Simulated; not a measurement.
# HgI (Moschelite) under changes of volume

One of the cells (35.220 Å³/atom); the others are scaled copies at fixed shape and fractional positions:

```
CELL_PARAMETERS angstrom
-2.46000 2.46000 5.82000
2.46000 -2.46000 5.82000
2.46000 2.46000 -5.82000
ATOMIC_POSITIONS crystal
Hg 0.88300 0.88300 0.00000
Hg 0.11700 0.11700 0.00000
I 0.64700 0.64700 0.00000
I 0.35300 0.35300 0.00000
```

```yaml
Program: an electronic-structure code
Functional: PBE
Potentials_or_basis: built-in PAW
Cutoff: "420 eV (not typed: the program's choice for these potentials)"
k_mesh: 8 × 8 × 8
Occupations: fermi-dirac, width 0.05 eV
Spin: no spin polarisation
```

| volume (Å³/atom) | energy over the lowest point (meV/atom) | pressure (GPa) | gap on the mesh (eV) | largest force (eV/Å) |
| --- | --- | --- | --- | --- |
| 33.107 | 46.48 | 4.1 | 1.35 | 0.787 |
| 33.811 | 30.54 | 3.2 | 1.32 | 0.757 |
| 34.516 | ? | ? | ? | ? |
| 35.220 | 9.67 | 1.6 | 1.26 | 0.698 |
| 35.925 | 3.90 | 1.0 | 1.23 | 0.668 |
| 36.629 | 0.78 | 0.4 | 1.20 | 0.639 |
| 37.334 | 0.00 | -0.1 | 1.16 | 0.610 |

Task: What does the run at 34.516 Å³/atom give?

Result: Energy over the lowest point 18.42 meV/atom; pressure 2.4 GPa; gap on the mesh 1.29 eV; largest force 0.727 eV/Å.

Worked out: A Birch-Murnaghan fit of order 3 (a polynomial in V^(-2/3)) to the other rows has its minimum at 37.24 Å³/atom with B0 = V·E''(V) = 25 GPa and B' = 5.5 at fixed shape and positions, which overstates the stiffness. It gives 18.41 meV/atom at 34.516 Å³/atom, against the run's 18.42, and -dE/dV = 2.4 GPa, against 2.4. A straight line through the other rows of the gap, of slope -1.55 eV per unit of ln V, gives 1.29 eV, against the run's 1.29.

Energies are extrapolated to zero smearing.


A mesh can miss the band edges.

Run times: 7 timed runs behind this (PBE single point; inputs of 4 atoms) took 7.4 to 13 s of wall time each (median 9.8 s), on 2 threads of Intel Xeon at 2.7 GHz. Launch command: `dft run input.yaml --threads 2 --pin off --max-ram 5120MiB --backend cpu --events-out ev --progress --plain --runs-dir out`. The hosts were shared, so the times are rough. The program was a development build.
